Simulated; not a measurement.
The cell is COD entry 1510723, as deposited and not checked against the literature; nothing was relaxed.

LaB$_{2}$Ir$_{3}$: DFT, PBE, all-electron LAPW, scalar-relativistic.

```
CELL_PARAMETERS angstrom
5.54300 0.00000 0.00000
-2.77150 4.80038 0.00000
0.00000 0.00000 3.11600
ATOMIC_POSITIONS crystal
La 0.00000 0.00000 0.00000
B 0.33333 0.66667 0.00000
B 0.66667 0.33333 0.00000
Ir 0.50000 0.00000 0.50000
Ir 0.50000 0.50000 0.50000
Ir 0.00000 0.50000 0.50000
```

Settings: a Γ-centred 7×7×10 k mesh, Fermi–Dirac smearing of 0.05 eV, basis error target 1 meV/atom, no spin polarisation.

Output, results part:

```
SCF 1 converged in 11 iterations: F = -1687542.306323 eV  dr2 = 6.26e-8
NSCF: frozen V_eff on 65 k-points
SCF converged after 11 iterations
Free energy (F): -1687542.306323 eV
Harris-Foulkes:  -1687542.306323 eV  (|F-HF|=8.22e-8)
Internal energy: -1687542.284642 eV  (E = F + TS)
E sigma→0 (E₀):  -1687542.295483 eV
Entropy (-TS):   -0.021681 eV (-3.613 meV/atom)
Fermi energy:    24.418395 eV
--- Per-component energies (eV) ---
  E_band       = -12051.922478
  E_kinetic    = 1894660.352955
  E_xc         = -34202.620126
  E_electrostatic = -3548000.017471  (all electrons and nuclei)
  E_smearing   = -0.021681  (= −TS)
  E_closure    = 0.000000  (closes the sum)
  E_atoms      = -1687492.560175  (free atoms, spherical and without spin; not in F)
  Σ components = -1687542.306323   (vs F -1687542.306323, Δ=0.00e0)
  Basis errors (estimates in eV, not in F): energy 3.8e-4 per atom: plane waves 3.4e-4 (1.9e-4 summed), levels above the bands 1.3e-59, relativity 4.9e-8, radial functions 3.9e-5, core shells 5.2e-7; eigenvalues (radial functions only) 4.7e-6; not estimated: angular momenta, meshes, grids; target (lapw.basis_error) 1.0e-3; muffin-tin radii B 0.887 Å, La 1.346 Å, Ir 1.346 Å
--- Forces (eV/Å), atoms counted from 1 ---
  atom   1  La     0.00000000     0.00000000    -0.00000000
  atom   2  B     -0.00000000    -0.00000000     0.00000000
  atom   3  B      0.00000000     0.00000000    -0.00000000
  atom   4  Ir    -0.00000000     0.00000000    -0.00000000
  atom   5  Ir     0.00000000     0.00000000     0.00000000
  atom   6  Ir    -0.00000000     0.00000000     0.00000000
  max |Σ_I F_I| component: 4.63e-18 eV/Å
--- Stress (GPa, compression-positive) ---
        3.929621       0.000000      -0.000000
        0.000000       3.929621      -0.000000
       -0.000000      -0.000000       4.511704
  P = ⅓ Tr σ = 4.1236 GPa (41.236 kbar)
--- Band table (eV; the first three rows and the last of 48) ---
  k-point 0: bands = ["-260.6437", "-260.6437", "-260.6437", "-260.6422", "-260.6422", "-260.6422", "-260.6163", "-260.6163", "-260.6163", "-260.5426", "-260.5426", "-260.5426", "-260.5223", "-260.5223", "-260.5223", "-234.0312", "-167.6727", "-167.6027", "-167.6027", "-149.7972", "-149.7971", "-71.6956", "-71.6478", "-71.6478", "-71.6050", "-71.6050", "-67.9260", "-67.9003", "-67.9003", "-32.3426", "-32.3403", "-32.3400", "-32.3400", "-32.3380", "-32.3380", "-32.2850", "-32.2850", "-32.2792", "-32.2671", "-32.2671", "-32.2655", "-32.2653", "-32.2623", "-32.2623", "-32.1948", "-32.1948", "-32.1942", "-32.1822", "-32.1818", "-32.1818", "-25.3245", "-24.9536", "-24.9536", "-24.8202", "-24.7663", "-24.7663", "-24.5847", "-24.5847", "-24.4603", "-7.8067", "8.3552", "8.3552", "9.7944", "12.5451", "16.9624", "16.9624", "17.6014", "18.1441", "18.4182", "19.4833", "19.7386", "19.7386", "21.5032", "21.5032", "22.5199", "22.5199", "23.4025", "23.4025", "23.7096", "23.7662", "23.7662", "25.0598", "25.1005", "25.5356", "26.5539", "26.5539", "26.8745", "26.8745", "27.2406", "27.4567", "27.4569", "27.4569", "27.7048", "30.8426", "30.8426", "31.5042", "31.5042", "31.5172"]
  k-point 1: bands = ["-260.6437", "-260.6437", "-260.6437", "-260.6422", "-260.6422", "-260.6422", "-260.6163", "-260.6163", "-260.6163", "-260.5426", "-260.5426", "-260.5426", "-260.5223", "-260.5223", "-260.5223", "-234.0312", "-167.6727", "-167.6027", "-167.6027", "-149.7972", "-149.7971", "-71.6954", "-71.6478", "-71.6478", "-71.6050", "-71.6050", "-67.9257", "-67.9000", "-67.9000", "-32.3426", "-32.3403", "-32.3400", "-32.3400", "-32.3381", "-32.3381", "-32.2850", "-32.2850", "-32.2792", "-32.2671", "-32.2671", "-32.2655", "-32.2653", "-32.2623", "-32.2623", "-32.1947", "-32.1947", "-32.1942", "-32.1822", "-32.1818", "-32.1818", "-25.3234", "-24.9526", "-24.9526", "-24.8302", "-24.7758", "-24.7758", "-24.5839", "-24.5839", "-24.4596", "-7.7642", "8.3897", "8.3897", "9.4187", "12.7207", "16.8327", "17.1703", "17.1703", "18.3945", "18.9685", "19.7080", "19.8343", "19.8343", "21.0383", "21.0383", "22.5603", "22.5603", "23.0698", "23.0698", "23.5548", "24.4102", "24.4102", "24.8496", "25.5008", "25.5412", "26.5519", "26.5519", "26.7994", "26.7994", "27.3121", "27.4464", "27.4464", "27.4620", "27.8128", "29.8378", "29.8378", "31.3940", "31.3940", "32.8191"]
  k-point 2: bands = ["-260.6437", "-260.6437", "-260.6437", "-260.6422", "-260.6422", "-260.6422", "-260.6163", "-260.6163", "-260.6163", "-260.5426", "-260.5426", "-260.5426", "-260.5223", "-260.5223", "-260.5223", "-234.0312", "-167.6727", "-167.6027", "-167.6027", "-149.7972", "-149.7971", "-71.6949", "-71.6479", "-71.6479", "-71.6050", "-71.6050", "-67.9249", "-67.8993", "-67.8993", "-32.3424", "-32.3405", "-32.3398", "-32.3398", "-32.3383", "-32.3383", "-32.2849", "-32.2849", "-32.2792", "-32.2671", "-32.2671", "-32.2655", "-32.2653", "-32.2623", "-32.2623", "-32.1946", "-32.1946", "-32.1941", "-32.1823", "-32.1819", "-32.1819", "-25.3205", "-24.9499", "-24.9499", "-24.8565", "-24.8005", "-24.8005", "-24.5817", "-24.5817", "-24.4578", "-7.6501", "8.4816", "8.4816", "8.5467", "13.2149", "15.9840", "17.7458", "17.7458", "18.2745", "19.9657", "20.1237", "20.1237", "20.1621", "20.2335", "20.2335", "22.6693", "22.6693", "22.7068", "22.7068", "23.1907", "24.3989", "24.6996", "24.6996", "25.5558", "26.3679", "26.5281", "26.5281", "26.8669", "26.8669", "27.4223", "27.4223", "27.4653", "27.4747", "28.3486", "29.3194", "29.3194", "31.0921", "31.0921", "32.0053"]
  k-point 47: bands = ["-260.6437", "-260.6437", "-260.6437", "-260.6422", "-260.6422", "-260.6422", "-260.6163", "-260.6163", "-260.6163", "-260.5426", "-260.5426", "-260.5426", "-260.5223", "-260.5223", "-260.5223", "-234.0312", "-167.6728", "-167.6027", "-167.6027", "-149.7971", "-149.7971", "-71.6936", "-71.6482", "-71.6482", "-71.6050", "-71.6050", "-67.9125", "-67.9078", "-67.8973", "-32.3410", "-32.3405", "-32.3400", "-32.3396", "-32.3395", "-32.3388", "-32.2849", "-32.2825", "-32.2815", "-32.2672", "-32.2664", "-32.2661", "-32.2642", "-32.2636", "-32.2622", "-32.1944", "-32.1942", "-32.1941", "-32.1825", "-32.1824", "-32.1823", "-25.1528", "-25.0790", "-24.9050", "-24.9002", "-24.8891", "-24.8648", "-24.6167", "-24.5440", "-24.5152", "-7.3323", "6.7781", "8.7726", "8.7796", "15.5062", "15.9916", "16.8440", "17.7961", "18.9652", "19.6650", "19.6950", "19.9890", "20.2801", "20.4764", "20.4929", "21.8880", "22.5655", "22.8400", "22.8454", "22.8956", "24.0465", "24.1645", "24.1933", "24.2185", "25.6901", "26.6837", "27.0135", "27.3632", "27.4290", "27.6932", "27.7214", "27.7301", "28.2943", "29.2043", "29.4030", "29.5128", "31.1433", "31.4606", "31.5719"]
--- Löwdin populations: 6 sites ---
  site symbol       q [e]
     0     La     57.0046
     1      B      5.7755
     2      B      5.7755
     3     Ir     76.3801
     4     Ir     76.3801
     5     Ir     76.3801
  spilling = 0.001021 (of n_electrons = 298.000000)
```

populations.tsv:

```
# site	symbol	l	j	q
# orbitals = lowdin
# n_electrons = 298.000000
# spilling = 0.001021
# projection_atom_La: 1s2 2s2 2p6 3s2 3p6 3d10 4s2 4p6 4d10 4f0 5s2 5p6 5d1 6s2
# projection_atom_B: 1s2 2s2 2p1
# projection_atom_Ir: 1s2 2s2 2p6 3s2 3p6 3d10 4s2 4p6 4d10 4f14 5s2 5p6 5d7 6s2
0	La	0_1S	-	1.999999
0	La	0_2S	-	1.999960
0	La	0_3S	-	1.999440
0	La	0_4S	-	1.993881
0	La	0_5S	-	1.914390
0	La	0_6S	-	0.518845
0	La	1_2P	-	6.000000
0	La	1_3P	-	5.999990
0	La	1_4P	-	5.999304
0	La	1_5P	-	5.905688
0	La	2_3D	-	10.000000
0	La	2_4D	-	9.999720
0	La	2_5D	-	2.366165
0	La	3_4F	-	0.307257
1	B	0_1S	-	1.994537
1	B	0_2S	-	1.092099
1	B	1_2P	-	2.688824
2	B	0_1S	-	1.994537
2	B	0_2S	-	1.092099
2	B	1_2P	-	2.688824
3	Ir	0_1S	-	1.999999
3	Ir	0_2S	-	1.999969
3	Ir	0_3S	-	1.999616
3	Ir	0_4S	-	1.996229
3	Ir	0_5S	-	1.950429
3	Ir	0_6S	-	0.634052
3	Ir	1_2P	-	6.000000
3	Ir	1_3P	-	5.999998
3	Ir	1_4P	-	5.999854
3	Ir	1_5P	-	5.985325
3	Ir	2_3D	-	10.000000
3	Ir	2_4D	-	9.999946
3	Ir	2_5D	-	7.814750
3	Ir	3_4F	-	13.999884
4	Ir	0_1S	-	1.999999
4	Ir	0_2S	-	1.999969
4	Ir	0_3S	-	1.999616
4	Ir	0_4S	-	1.996229
4	Ir	0_5S	-	1.950429
4	Ir	0_6S	-	0.634052
4	Ir	1_2P	-	6.000000
4	Ir	1_3P	-	5.999998
4	Ir	1_4P	-	5.999854
4	Ir	1_5P	-	5.985325
4	Ir	2_3D	-	10.000000
4	Ir	2_4D	-	9.999946
4	Ir	2_5D	-	7.814750
4	Ir	3_4F	-	13.999884
5	Ir	0_1S	-	1.999999
5	Ir	0_2S	-	1.999969
5	Ir	0_3S	-	1.999616
5	Ir	0_4S	-	1.996229
5	Ir	0_5S	-	1.950429
5	Ir	0_6S	-	0.634052
5	Ir	1_2P	-	6.000000
5	Ir	1_3P	-	5.999998
5	Ir	1_4P	-	5.999854
5	Ir	1_5P	-	5.985325
5	Ir	2_3D	-	10.000000
5	Ir	2_4D	-	9.999946
5	Ir	2_5D	-	7.814750
5	Ir	3_4F	-	13.999884
```

Cost: the run behind this (6 atoms in its input) took 72 s of wall time on 2 threads (processor not recorded). The program was a development build.
